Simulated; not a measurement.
**P on a Si site in Si**

These are results of DFT PBE, scalar-relativistic, plane waves, PAW, not measurements. (420 eV cutoff, 2×2×2 k-mesh, shifted by half a step, Gaussian smearing of 0.02 eV, collinear spin in charge 0 alone)

Host crystal, relaxed:

```yaml
crystal:
  lattice:
    - [3.85128, 0.00000, 0.00000]
    - [-1.92564, 3.33531, 0.00000]
    - [0.00000, 0.00000, 6.36502]
  atoms:
    - { symbol: Si, position: [0.33333, 0.66667, 0.06293] }
    - { symbol: Si, position: [0.66667, 0.33333, 0.56293] }
    - { symbol: Si, position: [0.33333, 0.66667, 0.43707] }
    - { symbol: Si, position: [0.66667, 0.33333, 0.93707] }
```

Supercell of 36 atoms, rows in host cell vectors: -1 1 -1; 2 1 -1; -1 -2 -1. Atoms relax at the host's cell from a start displaced at random by 0.05 Å near the defect, so other minima may exist. The cell is small, so energies carry finite-size errors of tenths of an eV. The host's Kohn–Sham gap is 0.45 eV. Atoms are taken from and returned to the elements' standard states. Charged cells are corrected for image charges with the computed static dielectric tensor (mean 13.0) and aligned with the host's potential at far atoms (alignment terms reach 0.11 eV; the program doubts the alignment in some charges, where it is up to 0.01 eV). No band-filling term is added, and the Fermi level counts from the host's valence band top.

Defect: P on a Si site at (0.333, 0.667, 0.063) of the host cell.

Problem. What is the formation energy of the neutral defect?

Solution. 0.27 eV.

Problem. Does the neutral defect carry a moment, and how do its surroundings relax?

Solution. It changes the cell's moment by 0.48 μB (a fraction, from partly filled bands). The nearest neighbours before are 3 Si at 2.36 Å, 1 Si at 2.38 Å; after relaxation the atoms near the site are 3 Si at 2.36 Å, 1 Si at 2.37 Å; the largest move is 0.04 Å.

Problem. Charges +1, 0, -1 were computed. Which is stable where in the gap?

Solution. Among the charges computed the stable one is +1 at the valence band top, changing to 0 at 0.32 eV. In charge -1 the extra carrier would gain by moving to a band edge of the host, so it isn't bound in the gap. In charge 0 the cell has partly filled bands: a level of the defect may be part filled, the carrier may sit in the host's bands, or levels may cross between the k points, so transitions that involve it are doubtful. Levels between neighbouring charges: (+1/0) 0.32 eV, (0/-1) 0.64 eV.

Cost: 6 of the runs behind this (inputs of 2 to 36 atoms) needed 1.4 s to 1.9 min of wall time each (median 14 s), on 1 to 4 threads of AMD EPYC 7R43 (Zen 3) or virtual AMD Turin (Zen 5), where recorded. Of these: PBE single point, 6.1 s on 4 threads; PBE relaxation (3 runs), 22 s to 1.9 min each on 4 threads. Launch command of the longest: `dft run input.yaml --threads 4 --pin off --max-ram 10240MiB --backend cpu --events-out ev --progress --plain --runs-dir out`. The times give a sense of scale, and aren't a controlled comparison. Some machines were shared with other jobs. The program was a development build.
